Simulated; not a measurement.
# SrCu2B2O6 (I-42m): which magnetic order lies lowest

One table from this session's results is given with a row withheld; the runs are named, their logs left out.

Program: an electronic-structure code. Level of theory: DFT PBE, scalar-relativistic, plane waves, PAW. These are calculated values, not measurements.

### The structure to begin with

The structure is tetragonal, space group I-42m (No. 121). The conventional cell has a = 9.099 Å, b = 9.099 Å, c = 6.870 Å, α = 90.00°, β = 90.00°, γ = 90.00°. Around Sr (site symmetry 222) lie 8 O at 2.68 Å. Around Cu (site symmetry m) lie 4 O at 1.94 to 1.97 Å and 1 B at 2.34 Å. B (site symmetry m) is surrounded by 3 O at 1.37 to 1.39 Å. O (site symmetry m) is surrounded by 1 B at 1.37 Å and 2 Cu at 1.94 Å. O (site symmetry 1) is surrounded by 1 B at 1.39 Å and 1 Cu at 1.97 Å.

As a file:

```
CELL_PARAMETERS angstrom
-4.54947 4.54947 3.43498
4.54947 -4.54947 3.43498
4.54947 4.54947 -3.43498
ATOMIC_POSITIONS crystal
Sr 0.50000 0.00000 0.50000
Sr 0.00000 0.50000 0.50000
Cu 0.36334 0.36334 0.22857
Cu 0.63666 0.86523 0.00000
Cu 0.13477 0.13477 0.77143
Cu 0.86523 0.63666 0.00000
B 0.54619 0.54619 0.59167
B 0.45381 0.04548 0.00000
B 0.95452 0.95452 0.40833
B 0.04548 0.45381 0.00000
O 0.65344 0.65344 0.80399
O 0.34656 0.15055 0.00000
O 0.84945 0.84945 0.19601
O 0.15055 0.34656 0.00000
O 0.39618 0.57786 0.47433
O 0.42214 0.89647 0.81832
O 0.10353 0.92185 0.52567
O 0.07815 0.60382 0.18168
O 0.60382 0.07815 0.18168
O 0.57786 0.39618 0.47433
O 0.89647 0.42214 0.81832
O 0.92185 0.10353 0.52567
```

An earlier run at PBE left this cell at 12.927 Å³/atom and 0.00 GPa (6×6×6 mesh).

Set-up of the first run:

File input.yaml:

```yaml
crystal:
  lattice:
    - [-4.5494738424, 4.5494738424, 3.4349770643]
    - [4.5494738424, -4.5494738424, 3.4349770643]
    - [4.5494738424, 4.5494738424, -3.4349770643]
  atoms:
    - { symbol: Sr, position: [0.5, 0.0, 0.5] }
    - { symbol: Sr, position: [0.0, 0.5, 0.5] }
    - { symbol: Cu, position: [0.3633409053, 0.3633409053, 0.228571028], spin: 1.0 }
    - { symbol: Cu, position: [0.6366590947, 0.8652301227, 0.0], spin: -1.0 }
    - { symbol: Cu, position: [0.1347698773, 0.1347698773, 0.771428972], spin: 1.0 }
    - { symbol: Cu, position: [0.8652301227, 0.6366590947, 0.0], spin: -1.0 }
    - { symbol: B, position: [0.5461936768, 0.5461936768, 0.5916705432] }
    - { symbol: B, position: [0.4538063232, 0.0454768664, 0.0] }
    - { symbol: B, position: [0.9545231336, 0.9545231336, 0.4083294568] }
    - { symbol: B, position: [0.0454768664, 0.4538063232, 0.0] }
    - { symbol: O, position: [0.6534434144, 0.6534434144, 0.8039891512] }
    - { symbol: O, position: [0.3465565856, 0.1505457368, 0.0] }
    - { symbol: O, position: [0.8494542632, 0.8494542632, 0.1960108488] }
    - { symbol: O, position: [0.1505457368, 0.3465565856, 0.0] }
    - { symbol: O, position: [0.3961765875, 0.5778579073, 0.4743255133] }
    - { symbol: O, position: [0.4221420927, 0.896467606, 0.8183186802] }
    - { symbol: O, position: [0.103532394, 0.9218510742, 0.5256744867] }
    - { symbol: O, position: [0.0781489258, 0.6038234125, 0.1816813198] }
    - { symbol: O, position: [0.6038234125, 0.0781489258, 0.1816813198] }
    - { symbol: O, position: [0.5778579073, 0.3961765875, 0.4743255133] }
    - { symbol: O, position: [0.896467606, 0.4221420927, 0.8183186802] }
    - { symbol: O, position: [0.9218510742, 0.103532394, 0.5256744867] }
basis:
  ecutwfc: 420
  ecutrho_ratio: 4
kpoints:
  mp_grid: { grid: [6, 6, 6] }
hamiltonian:
  xc: pbe
scf:
  occupations: { method: gaussian, width: 0.05 }
  lower_state_search: "off"
output:
  forces: true
  stress: true
  eigenvalues: true
  populations: true
magnetization:
  spin_polarized: true
```

Command:

```console
$ dft run input.yaml --threads 4 --pin off --max-ram 10240MiB --backend cpu --events-out ev --progress --plain --runs-dir out
```

Among the steps run: Antiferromagnetic, in the cell as typed; Ferrimagnetic, in the cell as typed; No spin polarisation.

One table of the session follows, with a row left open; its other results are not shown here.

It belongs to the step «The orders side by side». 

```
                                      order  above the lowest (meV/atom)  largest moment (μB)  gap on the mesh (eV)
                              ferromagnetic                            ?                    ?                     ?
antiferromagnetic, in the cell as typed (1)                          1.5                 0.57                  0.54
antiferromagnetic, in the cell as typed (2)                          0.0                 0.56                  0.63
        ferrimagnetic, in the cell as typed                          2.2                 0.59                  0.48
                       no spin polarisation                         21.1                 0.00                  0.00
```

Q: Estimate the row for ferromagnetic from the others.

As computed: above the lowest (meV/atom): 7.3; largest moment (μB): 0.60; gap on the mesh (eV): 0.21. In the column «above the lowest (meV/atom)» it lies between ferrimagnetic, in the cell as typed (2.2) and no spin polarisation (21.1).

The first row is the run of the earlier session that started with parallel moments (-1865.1837 eV/atom).

Limits of these values: Only these orders were tried, at zero temperature; the one found in experiment may not be among them.

Wall-clock times with 22 atoms in the input, where recorded: PBE single point (4 runs), 20 s to 3.9 min each; PBE cell relaxation (2 runs), 14 to 15 min each. They ran on 4 threads of Intel Xeon Platinum 8488C (Sapphire Rapids). The times give a sense of scale, and aren't a controlled comparison. The hosts were shared, so the times are rough. The program was a development build.
